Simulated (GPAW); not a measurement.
## OsRu in GPAW: convergence with convergence criteria

Crystal: OsRu.

```xyz
2
Lattice="2.7270 0.0000 0.0000 -1.3635 2.3617 0.0000 0.0000 0.0000 4.3003" Properties=species:S:1:pos:R:3 pbc="T T T"
Os    0.0000    1.5744    2.1502
Ru    0.0000    0.0000    0.0000
```

The cell comes from a database or a generator and needn't be the stable form of this composition.

```yaml
Program: GPAW 26.7.0
Task: convergence study
Functional: PBE
Potentials_or_basis: GPAW PAW data sets (gpaw-data 1.2.1)
Cutoff: 600 eV
Basis: pw
k_mesh: 8 × 8 × 5
Occupations: fermi-dirac, width 0.05 eV
Spin: no spin polarisation
```

These are the settings of the first run; the series varies convergence criteria, with any setting tied to it.

Hardware: 1 thread of Arm Neoverse V1, with other jobs on the host.

Task: The values tried are density=0.001 energy=0.01 eigenstates=0.0001, default, density=1e-05 energy=1e-05, density=1e-05 forces=0.0001, density=1e-06 energy=1e-06 eigenstates=1e-10, loosest first. From which on does the pressure stay within 0.1 GPa of the tightest run that finished?

Result: From default on.

| convergence criteria | energy less the tightest run, at zero smearing (meV/atom) | pressure (GPa) | SCF cycles | CPU time (s) | peak memory (GiB) |
| --- | --- | --- | --- | --- | --- |
| density=0.001 energy=0.01 eigenstates=0.0001 | 0.00 | 2.37 | 7 | 12 | 0.15 |
| default | 0.00 | 2.61 | 10 | 17 | 0.16 |
| density=1e-05 energy=1e-05 | 0.00 | 2.61 | 11 | 17 | 0.16 |
| density=1e-05 forces=0.0001 | 0.00 | 2.61 | 12 | 18 | 0.16 |
| density=1e-06 energy=1e-06 eigenstates=1e-10 | 0.00 | 2.61 | 12 | 19 | 0.15 |

Against the tightest run, the energy stays within 1 meV/atom from density=0.001 energy=0.01 eigenstates=0.0001 on. The tightest run that finished is the yardstick and may itself not be fully converged.

The run has no spin-orbit coupling, so splittings on Os are missing.
